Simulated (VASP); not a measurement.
HoAu:

```
CELL_PARAMETERS angstrom
3.54100 0.00000 0.00000
0.00000 3.54100 0.00000
0.00000 0.00000 3.54100
ATOMIC_POSITIONS crystal
Au 0.00000 0.00000 0.00000
Ho 0.50000 0.50000 0.50000
```

Base run:

```yaml
Program: VASP 6.6.1
Functional: LDA
Potentials_or_basis: VASP PAW PBE potentials, release 64 (Au, Ho_3), 4f in core
Cutoff: 520 eV
k_mesh: 8 × 8 × 8
Occupations: gaussian, width 0.05 eV
Spin: collinear spin, ferromagnetic start
Starting_moments: "[0.0, 4.0] μB"
```

Its results: band gap on the k mesh none (metal or under the smearing width); pressure -4.7 GPa; net moment 0.00 μB per cell.

Question: The run is repeated on the same cell with these changes: functional from LDA to PBE; further incar settings from ALGO = Normal; EDIFF = 1e-06 to ALGO = Fast; EDIFF = 1.00e-06. What comes out?

Answer: Band gap on the k mesh none (metal or under the smearing width); pressure 3.0 GPa; net moment 0.00 μB per cell.

Caveats: the magnetic or orbital state may not be the lowest; the 4f electrons are frozen in the core as for a trivalent ion, so they carry no moment and show no levels; the PAW data sets were made with another functional, which shifts forces and pressure a little (some runs); ASE's xc='lda' writes no GGA tag, so the PBE potentials set the functional and the run is PBE (some runs).

Time and hardware: of two timed runs behind this (LDA single point; inputs of 2 atoms), the shorter took 26 s of wall time and the longer 38 s, on one MPI rank of Intel Xeon Platinum 8559C (Emerald Rapids). The hosts were shared, so the times are rough.
